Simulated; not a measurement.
I need a relaxation of cell and ions of SrAl2H2, space group P-3m1. Use the program's Python interface. Use: PBE, PAW, cutoff 550 eV, 7×7×6 k-points, cold smearing of 0.1 eV.

Input file `sral2h2.xyz`:
```text
5
Lattice="4.5253 0.0 0.0 -2.26265 3.91902476 0.0 0.0 0.0 4.7214" Properties=species:S:1:pos:R:3 pbc="T T T"
Sr    0.00000000    0.00000000    0.00000000
Al   -0.00000000    2.61268317    2.16665046
Al    2.26265000    1.30634159    2.55474954
H    -0.00000000    2.61268317    0.46080864
H     2.26265000    1.30634159    4.26059136
```

Script `vcrelax_sral2h2.py`:
```python
import dft
from ase import Atoms
from ase.neighborlist import neighbor_list
import numpy as np
import pandas as pd

def edges_and_angles(cell):
    cell = np.asarray(cell)
    a, b, c = np.linalg.norm(cell, axis=1)
    cosines = cell[1] @ cell[2] / (b * c), cell[0] @ cell[2] / (a * c), cell[0] @ cell[1] / (a * b)
    return (a, b, c, *np.degrees(np.arccos(cosines)))

xtal = dft.Crystal.from_extxyz("sral2h2.xyz")

model = (
    xtal.calculation()
    .functional("pbe")
    .basis(550)
    .kpoints(7, 7, 6, center="gamma")
    .occupations("cold", width=0.1)
    .relax(force_tolerance=0.02, fix_cell=["angles"])
    .density_of_states(energy_step=0.1)
    .bader_charges()
)
steps = []


def collect(event):
    if event["event"] == "relax_step":
        steps.append(event["data"])


result = model.session().plan().execute(on_event=collect)
report = result.report
print("step   energy (eV)     max force (eV/A)   P (GPa)  SCF")
for s in steps:
    print(f"{s['step']:4d} {s['lagrangian_ev']:15.5f} {s['allowed_force_max_ev_ang']:12.4f} {s['pressure_gpa']:10.3f} {s['n_scf']:5d}")

first, last = steps[0], steps[-1]
symbols = [site.symbol for site in result.lattice.sites]
print(f"energy gained {first['lagrangian_ev'] - last['lagrangian_ev']:.4f} eV in {len(steps) - 1} steps")
for label, vectors in (("before", first["cell_ang"]), ("after", result.lattice.cell_ang)):
    print(label, "a b c (A) {:.4f} {:.4f} {:.4f}  angles {:.2f} {:.2f} {:.2f}".format(*edges_and_angles(vectors)), f" V = {abs(np.linalg.det(vectors)):.3f} A^3")
print("final stress (GPa):", np.round(np.diag(report["stress_gpa"]), 3) + 0.0)

final = Atoms(symbols, positions=last["positions_ang"], cell=result.lattice.cell_ang, pbc=True)
i, j, d = neighbor_list("ijd", final, 4.0)
for atom in range(len(final)):
    near = np.argsort(np.where(i == atom, d, np.inf))[:4]
    print(f"{symbols[atom]}{atom}:", ", ".join(f"{symbols[j[m]]} {d[m]:.3f}" for m in near if i[m] == atom))

print("atom   start x y z (A)              end x y z (A)")
for symbol, a, b in zip(symbols, first["positions_ang"], last["positions_ang"]):
    print(f"{symbol:3s}", " ".join(f"{v:8.4f}" for v in a), "  ", " ".join(f"{v:8.4f}" for v in b))

for key in ("converged", "n_iterations", "n_electrons", "n_kpoints", "n_pw", "n_symmetry_ops", "free_energy_ev", "fermi_energy_ev"):
    print(f"{key:18s} {report[key]}")

dos = result.density_of_states()
energy = np.asarray(dos.energies_ev) - dos.fermi_ev
states, count = np.asarray(dos.spin_summed_g_bin_mean_per_ev), np.asarray(dos.spin_summed_integrated)
g_fermi = float(np.interp(0.0, energy, states))
print(f"g(E_F) = {g_fermi:.3f} states/eV per cell")
gamma = np.pi ** 2 / 3 * 8.617333e-5 ** 2 * g_fermi * 96485.33e3 / len(result.lattice.sites)
print(f"bare Sommerfeld coefficient {gamma:.2f} mJ/(mol of atoms K^2)")
for low, high in ((-10, -6), (-6, -3), (-3, 0), (0, 3)):
    print(f"states between {low} and {high} eV: {np.interp(high, energy, count) - np.interp(low, energy, count):.3f}")

basins = result.bader_charges()
frame = pd.DataFrame([(a.symbol, a.partial_charge_e, a.basin.volume_ang3) for a in basins.atoms], columns=["atom", "charge (e)", "volume (A^3)"])
print(frame.round(3).to_string())
print("sum of charges", round(frame["charge (e)"].sum(), 4), " sum of volumes", round(frame["volume (A^3)"].sum(), 3))
```

`python vcrelax_sral2h2.py` gives:
```text
DeckWarning: crystal.symmetry: narrowed to the stabiliser of the fixed cell quantities (relax.cell.fix) — unitary ops 12 → 4. The narrowing is safe, since a smaller group never makes results wrong: the run goes on under it, on as many k-points as the starting group would need, or more. Excluded: 8 operations that [...]
step   energy (eV)     max force (eV/A)   P (GPa)  SCF
   1     -4652.47814       0.1328      0.268     6
   2     -4652.47803       0.0661     -0.014     4
   3     -4652.47964       0.0576     -0.129     7
   4     -4652.48014       0.0042      0.009     4
   5     -4652.48014       0.0042      0.009     5
energy gained 0.0020 eV in 4 steps
before a b c (A) 4.5253 4.5253 4.7214  angles 90.00 90.00 120.00  V = 83.733 A^3
after a b c (A) 4.5342 4.5342 4.7060  angles 90.00 90.00 120.00  V = 83.790 A^3
final stress (GPa): [0.012 0.012 0.005]
Sr0: H 2.657, H 2.657, H 2.657, H 2.657
Al1: H 1.719, Al 2.642, Al 2.642, Al 2.642
Al2: H 1.719, Al 2.642, Al 2.642, Al 2.642
H3: Al 1.719, Sr 2.657, Sr 2.657, Sr 2.657
H4: Al 1.719, Sr 2.657, Sr 2.657, Sr 2.657
atom   start x y z (A)              end x y z (A)
Sr    0.0000   0.0000   0.0000      0.0000  -0.0000  -0.0000
Al    0.0000   2.6127   2.1667      0.0000   2.6178   2.1731
Al    2.2627   1.3063   2.5547      2.2671   1.3089   2.5329
H     0.0000   2.6127   0.4608     -0.0000   2.6178   0.4536
H     2.2627   1.3063   4.2606      2.2671   1.3089   4.2524
converged          True
n_iterations       5
n_electrons        18.0
n_kpoints          88
n_pw               2459
n_symmetry_ops     4
free_energy_ev     -4652.4801404885275
fermi_energy_ev    6.364659913001951
g(E_F) = 0.104 states/eV per cell
bare Sommerfeld coefficient 0.05 mJ/(mol of atoms K^2)
states between -10 and -6 eV: 2.353
states between -6 and -3 eV: 3.587
states between -3 and 0 eV: 4.053
states between 0 and 3 eV: 5.355
  atom  charge (e)  volume (A^3)
0   Sr       1.399        19.461
1   Al       0.097        21.675
2   Al       0.097        21.675
3    H      -0.797        10.489
4    H      -0.797        10.489
sum of charges 0.0  sum of volumes 83.79
```
(Warnings from the package without file and line, shortened.)

Reading the output:
- Absolute energies stand on the zero of these potentials, so only differences at equal settings mean something. A total without «per atom» is that of the cell as typed.
- For a metal this k-point mesh is coarse: on a finer one energies can move by several to tens of meV an atom and pressures by half a GPa or more, differences at one mesh by less.
- Only differences from the Fermi energy are physical; the zero of the scale is a convention.
- Energies along a relaxation are free energies. Rows at an unchanged volume are solved on a plane-wave basis chosen afresh for that cell, so the energy jumps there and such rows are no steps of the walk.
- Bader volumes count only the part of each basin above a small density, so their sum can fall short of the cell.
- The structure is a deposited one; some such entries were measured under pressure or heat, so a shift against it needn't be the functional's error alone.
- The computed bands are complete only to about 1.9 eV above the Fermi level; beyond that the density of states is undercounted.
- Hardware and time: 110 s on 1 thread of Arm Neoverse V2, with other jobs on the host, peak memory 0.59 GiB.

(Lines on the test bed's own set-up are left out of the output.)
